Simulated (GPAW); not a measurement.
# Cu (Fm-3m) in GPAW: further runs, part 2 of 3

GPAW 26.7.0. Earlier steps stand in the parts before.

## Step 3: Relaxation of cell and atoms, PBE+D4

Input file run.py:

```python
from ase.calculators.mixing import SumCalculator
from ase.filters import FrechetCellFilter
from ase.io import read, write
from ase.optimize import BFGS
from dftd4.ase import DFTD4
from gpaw import GPAW, PW

atoms = read('POSCAR')

calc = GPAW(mode=PW(600),
            xc='PBE',
            kpts={'size': (13, 13, 13), 'gamma': True},
            occupations={'name': 'fermi-dirac', 'width': 0.05},
            nbands=14,
            convergence={'density': 1e-05, 'forces': 0.0001},
            maxiter=150,
            txt='gpaw.txt')
atoms.calc = SumCalculator([calc, DFTD4(method='pbe')])
opt = BFGS(FrechetCellFilter(atoms), trajectory='relax.traj', logfile='-')
done = opt.run(fmax=0.01, steps=40)
calc.write('gs.gpw')
write('result.traj', atoms)
print('Converged:', done)
print('Cell:', atoms.cell.cellpar().round(4))
print('Volume:', round(atoms.get_volume(), 4))
print(atoms.get_scaled_positions().round(5))
```

Input file POSCAR:

```
Cu
1.0
    0.0000000000      1.8075000000      1.8075000000
    1.8075000000      0.0000000000      1.8075000000
    1.8075000000      1.8075000000      0.0000000000
Cu
1
Direct
    0.0000000000      0.0000000000      0.0000000000
```

Potentials or basis: GPAW PAW data sets (gpaw-data 1.2.1), pw.

The run is started by

```
OMP_NUM_THREADS=1 python run.py
```

gpaw.txt:

```text
__  _  _
 | _ |_)|_||  |
 |__||  | ||/\| - 26.7.0

Input parameters:
  mode=PW(ecut=600.0),
  convergence={'density': 1e-05, 'forces': 0.0001},
  kpts=MonkhorstPack(size=(13, 13, 13), gamma=True),
  maxiter=150,
  nbands=14,
  occupations=Occupations(name='fermi-dirac', width=0.05),
  xc=XC(name='PBE')

Diagonalizing LCAO Hamiltonian
Converting LCAO to pw mode

       Cu

Atoms  # Å, Bohr magnetons
|   | symbol |        x |        y |        z |    initial magnetic moments |
|---|--------|----------|----------|----------|-----------------------------|
| 0 |     Cu | 0.000000 | 0.000000 | 0.000000 | ( 0.0000,  0.0000,  0.0000) |

Unit cell  # Å
| periodic |        x |        y |        z |  lengths |    angles |
|----------|----------|----------|----------|----------|-----------|
|      yes | 0.000000 | 1.807500 | 1.807500 | 2.556191 | 60.000000 |
|      yes | 1.807500 | 0.000000 | 1.807500 | 2.556191 | 60.000000 |
|      yes | 1.807500 | 1.807500 | 0.000000 | 2.556191 | 60.000000 |

Number of symmetries: 48
Symmetry operations  # r_c * U_cc + t_c -> r_c
|    | kind |            matrix            |
|----|------|------------------------------|
|  0 |  σ   |  1, 0, 0,  1, 0,-1,  1,-1, 0 |
|  1 |  C2  |  1, 0, 0,  1,-1, 0,  1, 0,-1 |
|  2 |  E   |  1, 0, 0,  0, 1, 0,  0, 0, 1 |
|  3 |  σ   |  1, 0, 0,  0, 0, 1,  0, 1, 0 |
|  4 |  C4  |  1, 0,-1,  1, 0, 0,  1,-1, 0 |
|  5 |  S6  |  1, 0,-1,  1,-1, 0,  1, 0, 0 |
|  6 |  σ   |  1, 0,-1,  0, 1,-1,  0, 0,-1 |
[... 241 lines left out ...]
|  5 |  S6  |  1, 0,-1,  1,-1, 0,  1, 0, 0 |
|  6 |  σ   |  1, 0,-1,  0, 1,-1,  0, 0,-1 |
|  7 |  C3  |  1, 0,-1,  0, 0,-1,  0, 1,-1 |
|  8 |  S6  |  1,-1, 0,  1, 0, 0,  1, 0,-1 |
[... 201 lines left out ...]
Stress tensor  # eV/Ang^3
|         x |         y |         z |
|-----------|-----------|-----------|
| -0.031578 |  0.000000 |  0.000000 |
|  0.000000 | -0.031578 | -0.000000 |
|  0.000000 | -0.000000 | -0.031578 |

Forces  # eV/Ang
|        x |       y |        z |
|----------|---------|----------|
| -0.00000 | 0.00000 | -0.00000 |  # Cu   0

Interpolating wave functions to new cell

       Cu

Atoms  # Å, Bohr magnetons
|   | symbol |         x |         y |        z |    initial magnetic moments |
|---|--------|-----------|-----------|----------|-----------------------------|
| 0 |     Cu | -0.000000 | -0.000000 | 0.000000 | ( 0.0000,  0.0000,  0.0000) |

Unit cell  # Å
| periodic |        x |        y |         z |  lengths |    angles |
|----------|----------|----------|-----------|----------|-----------|
|      yes | 0.000000 | 1.791454 |  1.791454 | 2.533499 | 60.000000 |
|      yes | 1.791454 | 0.000000 |  1.791454 | 2.533499 | 60.000000 |
|      yes | 1.791454 | 1.791454 | -0.000000 | 2.533499 | 60.000000 |

Number of symmetries: 48
Symmetry operations  # r_c * U_cc + t_c -> r_c
|    | kind |            matrix            |
|----|------|------------------------------|
|  0 |  σ   |  1, 0, 0,  1, 0,-1,  1,-1, 0 |
|  1 |  C2  |  1, 0, 0,  1,-1, 0,  1, 0,-1 |
|  2 |  E   |  1, 0, 0,  0, 1, 0,  0, 0, 1 |
|  3 |  σ   |  1, 0, 0,  0, 0, 1,  0, 1, 0 |
|  4 |  C4  |  1, 0,-1,  1, 0, 0,  1,-1, 0 |
|  5 |  S6  |  1, 0,-1,  1,-1, 0,  1, 0, 0 |
|  6 |  σ   |  1, 0,-1,  0, 1,-1,  0, 0,-1 |
|  7 |  C3  |  1, 0,-1,  0, 0,-1,  0, 1,-1 |
|  8 |  S6  |  1,-1, 0,  1, 0, 0,  1, 0,-1 |
[... 201 lines left out ...]
Stress tensor  # eV/Ang^3
|         x |         y |         z |
|-----------|-----------|-----------|
| -0.046617 |  0.000000 | -0.000000 |
|  0.000000 | -0.046617 | -0.000000 |
| -0.000000 | -0.000000 | -0.046617 |

Forces  # eV/Ang
|       x |       y |       z |
|---------|---------|---------|
| 0.00000 | 0.00000 | 0.00000 |  # Cu   0

# Writing to gs.gpw (mode='')
```

Results:

```
Free energy                            : -4.2381 eV
Relaxed volume                         : 11.50 Å³/atom
Relaxed cell                           : a = 2.533 Å, b = 2.533 Å, c = 2.533 Å, α = 60.00°, β = 60.00°, γ = 60.00°
Space group after relaxing (to 0.05 Å) : Fm-3m (No. 225)
Energy gained by relaxing              : 3.5 meV/atom
Ionic steps                            : 3
Pressure after relaxing                : 0.1 GPa
Band gap on the k mesh                 : none (metal or under the smearing width)
Dispersion energy per atom             : -0.575 eV
```

Step by step:
| step | energy change (eV) | largest force (eV/Å) | pressure (GPa) | volume (Å³) |
| --- | --- | --- | --- | --- |
| 1 | 0.0000 | 0.0000 | -3.97 | 11.81 |
| 2 | -0.0026 | 0.0000 | -2.14 | 11.66 |
| 3 | -0.0035 | 0.0000 | 0.09 | 11.50 |

Final structure:
```cif
data_structure
_symmetry_space_group_name_H-M 'P 1'
_symmetry_Int_Tables_number 1
_cell_length_a 2.5335
_cell_length_b 2.5335
_cell_length_c 2.5335
_cell_angle_alpha 60.000
_cell_angle_beta 60.000
_cell_angle_gamma 60.000
_cell_volume 11.50
loop_
_atom_site_label
_atom_site_type_symbol
_atom_site_fract_x
_atom_site_fract_y
_atom_site_fract_z
_atom_site_occupancy
Cu1 Cu 0.00000 0.00000 0.00000 1
```

Caveat: with these Cu and Au data sets, volumes or pressures lay over 1.5 % or 2 GPa off other programs in two to four cells of ten; the real-space grid changes only in steps as the cell moves; pairwise dispersion overbinds metals, which lowers pressure and volume.

## Step 4: Relaxation of cell and atoms, PBEsol+D3(BJ)

Edit run.py of step 3 so:

```diff
@@ -4,4 +4,6 @@
 from ase.optimize import BFGS
-from dftd4.ase import DFTD4
-from gpaw import GPAW, PW
+from dftd3.ase import DFTD3
+from gpaw import GPAW, PW, setup_paths
+
+setup_paths.insert(0, '.')
 
@@ -10,3 +12,3 @@
 calc = GPAW(mode=PW(600),
-            xc='PBE',
+            xc='PBEsol',
             kpts={'size': (13, 13, 13), 'gamma': True},
@@ -17,5 +19,5 @@
             txt='gpaw.txt')
-atoms.calc = SumCalculator([calc, DFTD4(method='pbe')])
+atoms.calc = SumCalculator([calc, DFTD3(method='pbesol', damping='d3bj')])
 opt = BFGS(FrechetCellFilter(atoms), trajectory='relax.traj', logfile='-')
-done = opt.run(fmax=0.01, steps=40)
+done = opt.run(fmax=0.01, steps=60)
 calc.write('gs.gpw')
```

POSCAR is that of step 3.

Potentials or basis: PAW data sets generated in the run's folder for this functional, pw.

The run is started by

```
gpaw-setup -f PBEsol Cu
OMP_NUM_THREADS=1 python run.py
```

It converged, with:

| Property | Result |
| --- | --- |
| Free energy | -4.7867 eV |
| Relaxed volume | 10.94 Å³/atom |
| Relaxed cell | a = 2.492 Å, b = 2.492 Å, c = 2.492 Å, α = 60.00°, β = 60.00°, γ = 60.00° |
| Space group after relaxing (to 0.05 Å) | Fm-3m (No. 225) |
| Energy gained by relaxing | 33.7 meV/atom |
| Ionic steps | 4 |
| Pressure after relaxing | -0.1 GPa |
| Band gap on the k mesh | none (metal or under the smearing width) |
| Dispersion energy per atom | -0.565 eV |

Step by step:
```csv
step,energy change (eV),largest force (eV/Å),pressure (GPa),volume (Å³)
1,0.0000,0.0000,-11.90,11.81
2,-0.0250,0.0000,-6.65,11.37
3,-0.0334,0.0000,0.95,10.89
4,-0.0337,0.0000,-0.06,10.94
```

Final structure:
```cif
data_structure
_symmetry_space_group_name_H-M 'P 1'
_symmetry_Int_Tables_number 1
_cell_length_a 2.4922
_cell_length_b 2.4922
_cell_length_c 2.4922
_cell_angle_alpha 60.000
_cell_angle_beta 60.000
_cell_angle_gamma 60.000
_cell_volume 10.94
loop_
_atom_site_label
_atom_site_type_symbol
_atom_site_fract_x
_atom_site_fract_y
_atom_site_fract_z
_atom_site_occupancy
Cu1 Cu 0.00000 0.00000 0.00000 1
```

Levels at points of the mesh, in eV from the Fermi level:
| k point | band 3 | band 4 | band 5 | band 6 | band 7 | band 8 | band 9 | band 10 |
| --- | --- | --- | --- | --- | --- | --- | --- | --- |
| (0.00, 0.00, 0.00) | -3.45 | -3.45 | -2.52 | -2.52 | 23.57 | 26.49 | 26.49 | 26.49 |

Caveat: with these Cu and Au data sets, volumes or pressures lay over 1.5 % or 2 GPa off other programs in two to four cells of ten; the real-space grid changes only in steps as the cell moves; pairwise dispersion overbinds metals, which lowers pressure and volume.

## Step 5: Relaxation of cell and atoms, PBEsol+D4, target pressure -2 GPa, at which the enthalpy is minimised

Edit run.py of step 4 so:

```diff
@@ -3,4 +3,5 @@
 from ase.io import read, write
-from ase.optimize import BFGS
-from dftd3.ase import DFTD3
+from ase.optimize import FIRE
+from ase.units import GPa
+from dftd4.ase import DFTD4
 from gpaw import GPAW, PW, setup_paths
@@ -19,5 +20,5 @@
             txt='gpaw.txt')
-atoms.calc = SumCalculator([calc, DFTD3(method='pbesol', damping='d3bj')])
-opt = BFGS(FrechetCellFilter(atoms), trajectory='relax.traj', logfile='-')
-done = opt.run(fmax=0.01, steps=60)
+atoms.calc = SumCalculator([calc, DFTD4(method='pbesol')])
+opt = FIRE(FrechetCellFilter(atoms, scalar_pressure=-2 * GPa), trajectory='relax.traj', logfile='-')
+done = opt.run(fmax=0.05, steps=40)
 calc.write('gs.gpw')
```

POSCAR is that of step 4.

Potentials or basis: PAW data sets generated in the run's folder for this functional, pw.

The run is started by

```
gpaw-setup -f PBEsol Cu
OMP_NUM_THREADS=1 python run.py
```

gpaw.txt:

```text
__  _  _
 | _ |_)|_||  |
 |__||  | ||/\| - 26.7.0

Input parameters:
  mode=PW(ecut=600.0),
  convergence={'density': 1e-05, 'forces': 0.0001},
  kpts=MonkhorstPack(size=(13, 13, 13), gamma=True),
  maxiter=150,
  nbands=14,
  occupations=Occupations(name='fermi-dirac', width=0.05),
  xc=XC(name='PBEsol')

Diagonalizing LCAO Hamiltonian
Converting LCAO to pw mode

       Cu

Atoms  # Å, Bohr magnetons
|   | symbol |        x |        y |        z |    initial magnetic moments |
|---|--------|----------|----------|----------|-----------------------------|
| 0 |     Cu | 0.000000 | 0.000000 | 0.000000 | ( 0.0000,  0.0000,  0.0000) |

Unit cell  # Å
| periodic |        x |        y |        z |  lengths |    angles |
|----------|----------|----------|----------|----------|-----------|
|      yes | 0.000000 | 1.807500 | 1.807500 | 2.556191 | 60.000000 |
|      yes | 1.807500 | 0.000000 | 1.807500 | 2.556191 | 60.000000 |
|      yes | 1.807500 | 1.807500 | 0.000000 | 2.556191 | 60.000000 |

Number of symmetries: 48
Symmetry operations  # r_c * U_cc + t_c -> r_c
|    | kind |            matrix            |
|----|------|------------------------------|
|  0 |  σ   |  1, 0, 0,  1, 0,-1,  1,-1, 0 |
|  1 |  C2  |  1, 0, 0,  1,-1, 0,  1, 0,-1 |
|  2 |  E   |  1, 0, 0,  0, 1, 0,  0, 0, 1 |
|  3 |  σ   |  1, 0, 0,  0, 0, 1,  0, 1, 0 |
[... 1663 lines left out ...]
| -0.026320 |  0.000000 | -0.000000 |
|  0.000000 | -0.026320 |  0.000000 |
| -0.000000 |  0.000000 | -0.026320 |

Forces  # eV/Ang
|        x |       y |       z |
|----------|---------|---------|
| -0.00000 | 0.00000 | 0.00000 |  # Cu   0

Interpolating wave functions to new cell

       Cu

Atoms  # Å, Bohr magnetons
|   | symbol |         x |        y |         z |    initial magnetic moments |
|---|--------|-----------|----------|-----------|-----------------------------|
| 0 |     Cu | -0.000000 | 0.000000 | -0.000000 | ( 0.0000,  0.0000,  0.0000) |

Unit cell  # Å
| periodic |         x |         y |         z |  lengths |    angles |
|----------|-----------|-----------|-----------|----------|-----------|
|      yes | -0.000000 |  1.778190 |  1.778190 | 2.514741 | 60.000000 |
|      yes |  1.778190 | -0.000000 |  1.778190 | 2.514741 | 60.000000 |
|      yes |  1.778190 |  1.778190 | -0.000000 | 2.514741 | 60.000000 |

Number of symmetries: 48
Symmetry operations  # r_c * U_cc + t_c -> r_c
|    | kind |            matrix            |
|----|------|------------------------------|
|  0 |  σ   |  1, 0, 0,  1, 0,-1,  1,-1, 0 |
|  1 |  C2  |  1, 0, 0,  1,-1, 0,  1, 0,-1 |
|  2 |  E   |  1, 0, 0,  0, 1, 0,  0, 0, 1 |
|  3 |  σ   |  1, 0, 0,  0, 0, 1,  0, 1, 0 |
|  4 |  C4  |  1, 0,-1,  1, 0, 0,  1,-1, 0 |
|  5 |  S6  |  1, 0,-1,  1,-1, 0,  1, 0, 0 |
|  6 |  σ   |  1, 0,-1,  0, 1,-1,  0, 0,-1 |
|  7 |  C3  |  1, 0,-1,  0, 0,-1,  0, 1,-1 |
|  8 |  S6  |  1,-1, 0,  1, 0, 0,  1, 0,-1 |
[... 201 lines left out ...]
Stress tensor  # eV/Ang^3
|         x |         y |         z |
|-----------|-----------|-----------|
| -0.019193 |  0.000000 | -0.000000 |
|  0.000000 | -0.019193 | -0.000000 |
| -0.000000 | -0.000000 | -0.019193 |

Forces  # eV/Ang
|       x |       y |        z |
|---------|---------|----------|
| 0.00000 | 0.00000 | -0.00000 |  # Cu   0

Interpolating wave functions to new cell

       Cu
[... 227 lines left out ...]
Stress tensor  # eV/Ang^3
|         x |         y |         z |
|-----------|-----------|-----------|
| -0.011820 |  0.000000 |  0.000000 |
|  0.000000 | -0.011820 |  0.000000 |
|  0.000000 |  0.000000 | -0.011820 |

Forces  # eV/Ang
|        x |        y |       z |
|----------|----------|---------|
| -0.00000 | -0.00000 | 0.00000 |  # Cu   0

# Writing to gs.gpw (mode='')
```

stdout:

```text
Step          Energy          fmax
FIRE:    0       -4.699575        0.494026
FIRE:    1       -4.705516        0.337746
FIRE:    2       -4.710098        0.057155
FIRE:    3       -4.706899        0.268102
FIRE:    4       -4.707435        0.242858
FIRE:    5       -4.708345        0.194604
FIRE:    6       -4.709281        0.129259
FIRE:    7       -4.709955        0.053249
FIRE:    8       -4.710157        0.026315
Converged: True
Cell: [ 2.5203  2.5203  2.5203 60.     60.     60.    ]
Volume: 11.3203
[[0. 0. 0.]]
```

Hardware: 1 thread of Arm Neoverse V1, shared host.

What came out:

* Free energy: -4.5702 eV
* Relaxed volume: 11.32 Å³/atom
* Relaxed cell: a = 2.520 Å, b = 2.520 Å, c = 2.520 Å, α = 60.00°, β = 60.00°, γ = 60.00°
* Space group after relaxing (to 0.05 Å): Fm-3m (No. 225)
* Energy change on relaxing (the enthalpy is what falls): -16.7 meV/atom
* Ionic steps: 9
* Pressure after relaxing: -2.4 GPa
* Band gap on the k mesh: none (metal or under the smearing width)
* Dispersion energy per atom: -0.337 eV

The path:
| step | energy change (eV) | largest force (eV/Å) | pressure (GPa) | volume (Å³) |
| --- | --- | --- | --- | --- |
| 1 | 0.0000 | 0.0000 | -8.70 | 11.81 |
| 2 | -0.0081 | 0.0000 | -6.65 | 11.64 |
| 3 | -0.0163 | 0.0000 | -2.81 | 11.35 |
| 4 | -0.0168 | 0.0000 | 1.89 | 11.05 |
| 5 | -0.0171 | 0.0000 | 1.51 | 11.07 |
| 6 | -0.0174 | 0.0000 | 0.80 | 11.12 |
| 7 | -0.0176 | 0.0000 | -0.15 | 11.17 |
| 8 | -0.0174 | 0.0000 | -1.24 | 11.25 |
| 9 | -0.0167 | 0.0000 | -2.37 | 11.32 |

Final structure:
```
Cu
1.0
     0.00000    1.78214    1.78214
     1.78214    0.00000    1.78214
     1.78214    1.78214    0.00000
Cu
1
Direct
  0.00000 0.00000 0.00000
```

Caveat: with these Cu and Au data sets, volumes or pressures lay over 1.5 % or 2 GPa off other programs in two to four cells of ten; the real-space grid changes only in steps as the cell moves; pairwise dispersion overbinds metals, which lowers pressure and volume.

(Continued in part 3 of 3.)
